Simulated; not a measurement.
An input and the part of its output that reports the observables at the nuclei.

The cell is a computed structure from the Materials Project (it need not be an observed phase), taken as it stands.

```yaml
crystal:
  lattice:
    - [6.5053848483, 3.7558856933, 2.8718946551]
    - [-6.5053848483, 3.7558856933, 2.8718946551]
    - [0.0, -7.5117713867, 2.8718946551]
  atoms:
    - { symbol: K, position: [0.12876951, 0.12876951, 0.12876951] }
    - { symbol: K, position: [0.44411931, 0.29951664, 0.90232728] }
    - { symbol: K, position: [0.90232728, 0.44411931, 0.29951664] }
    - { symbol: K, position: [0.29951664, 0.90232728, 0.44411931] }
    - { symbol: Ca, position: [0.49348286, 0.82898664, 0.9753403] }
    - { symbol: Ca, position: [0.82898664, 0.9753403, 0.49348286] }
    - { symbol: Ca, position: [0.9753403, 0.49348286, 0.82898664] }
    - { symbol: Ca, position: [0.55304384, 0.55304384, 0.55304384] }
    - { symbol: C, position: [0.19689493, 0.38564044, 0.58253656] }
    - { symbol: C, position: [0.82092641, 0.73404448, 0.0667636] }
    - { symbol: C, position: [0.0667636, 0.82092641, 0.73404448] }
    - { symbol: C, position: [0.73404448, 0.0667636, 0.82092641] }
    - { symbol: C, position: [0.38564044, 0.58253656, 0.19689493] }
    - { symbol: C, position: [0.58253656, 0.19689493, 0.38564044] }
    - { symbol: O, position: [0.89717897, 0.66973114, 0.63928229] }
    - { symbol: O, position: [0.18794013, 0.84548591, 0.8989359] }
    - { symbol: O, position: [0.1108077, 0.94373779, 0.66451952] }
    - { symbol: O, position: [0.28092961, 0.28280276, 0.52553918] }
    - { symbol: O, position: [0.28229481, 0.57340599, 0.64868471] }
    - { symbol: O, position: [0.02443715, 0.30297568, 0.57105195] }
    - { symbol: O, position: [0.52553918, 0.28092961, 0.28280276] }
    - { symbol: O, position: [0.94373779, 0.66451952, 0.1108077] }
    - { symbol: O, position: [0.57105195, 0.02443715, 0.30297568] }
    - { symbol: O, position: [0.64868471, 0.28229481, 0.57340599] }
    - { symbol: O, position: [0.66973114, 0.63928229, 0.89717897] }
    - { symbol: O, position: [0.28280276, 0.52553918, 0.28092961] }
    - { symbol: O, position: [0.8989359, 0.18794013, 0.84548591] }
    - { symbol: O, position: [0.63928229, 0.89717897, 0.66973114] }
    - { symbol: O, position: [0.66451952, 0.1108077, 0.94373779] }
    - { symbol: O, position: [0.30297568, 0.57105195, 0.02443715] }
    - { symbol: O, position: [0.57340599, 0.64868471, 0.28229481] }
    - { symbol: O, position: [0.84548591, 0.8989359, 0.18794013] }
kpoints:
  mp_grid: { grid: [4, 4, 4] }
scf:
  occupations: { method: fermi_dirac, width: 0.02 }
hamiltonian:
  xc: r2scan
  pseudopotentials: { kind: paw }
output:
  forces: true
  stress: true
  populations: true
  efg:
    quadrupole_moments_barn: { K: 0.0603, Ca: -0.0408, O: -0.02558 }
    contact_densities: true
```

```sh
dft run input.yaml --threads 1 --pin off --max-ram 2560MiB --backend cpu --events-out ev --progress --plain --runs-dir out
```

Of the output, the block on the nuclei alone is shown; the set-up, the SCF iterations, energies, forces and stress are cut. One atom of each set with nearly equal values is shown.

```
--- PAW observables at the nuclei: V_zz in 10²¹ V/m², potentials from the cell's mean, atoms counted from 1 ---
  atom   1  K  V_zz =    -0.521910   η = 0.0000   by run symmetry: allowed   C_q = -0.7610 MHz
            electrostatic potential = -2064.842587 V   contact ρ = 34723.068924 e/Å³
  atom   2  K  V_zz =    -1.873129   η = 0.6518   by run symmetry: allowed   C_q = -2.7311 MHz
            electrostatic potential = -2064.712700 V   contact ρ = 34722.831177 e/Å³
  atom   5  Ca V_zz =    +1.860508   η = 0.7815   by run symmetry: allowed   C_q = -1.8355 MHz
            electrostatic potential = -2212.585825 V   contact ρ = 41203.159288 e/Å³
  atom   8  Ca V_zz =    +0.005704   η = 0.0000   by run symmetry: allowed   C_q = -0.0056 MHz
            electrostatic potential = -2212.924807 V   contact ρ = 41202.876827 e/Å³
  atom   9  C  V_zz =    +2.958539   η = 0.1407   by run symmetry: allowed
            electrostatic potential = -408.502418 V   contact ρ = 864.991654 e/Å³
  atom  10  C  V_zz =    +3.100445   η = 0.0567   by run symmetry: allowed
            electrostatic potential = -408.313001 V   contact ρ = 865.012373 e/Å³
  atom  15  O  V_zz =   +12.004343   η = 0.9110   by run symmetry: allowed   C_q = -7.4249 MHz
            electrostatic potential = -620.177871 V   contact ρ = 2151.396054 e/Å³
  atom  16  O  V_zz =   +12.033481   η = 0.8862   by run symmetry: allowed   C_q = -7.4430 MHz
            electrostatic potential = -620.240835 V   contact ρ = 2151.544183 e/Å³
  atom  17  O  V_zz =   -11.904606   η = 0.9861   by run symmetry: allowed   C_q = +7.3633 MHz
            electrostatic potential = -620.165054 V   contact ρ = 2151.575682 e/Å³
  atom  18  O  V_zz =   -12.153950   η = 0.9318   by run symmetry: allowed   C_q = +7.5175 MHz
            electrostatic potential = -620.443427 V   contact ρ = 2151.797490 e/Å³
  atom  19  O  V_zz =   +12.284646   η = 0.9303   by run symmetry: allowed   C_q = -7.5983 MHz
            electrostatic potential = -620.420146 V   contact ρ = 2151.500458 e/Å³
  atom  20  O  V_zz =   +12.155508   η = 0.8953   by run symmetry: allowed   C_q = -7.5184 MHz
            electrostatic potential = -620.216822 V   contact ρ = 2151.223238 e/Å³
```

Hardware: 1 thread of Arm Neoverse V1 (aarch64; 8 cores open to the job, memory cap 2.5 GiB, no GPU), a shared host with a load of 0.8 a core. Wall time 5.2 min, CPU time 5.2 min, peak memory 1.7 GiB.

The largest force is 0.4 eV/Å, so the atoms aren't at the calculated equilibrium and relaxing them would move these values.
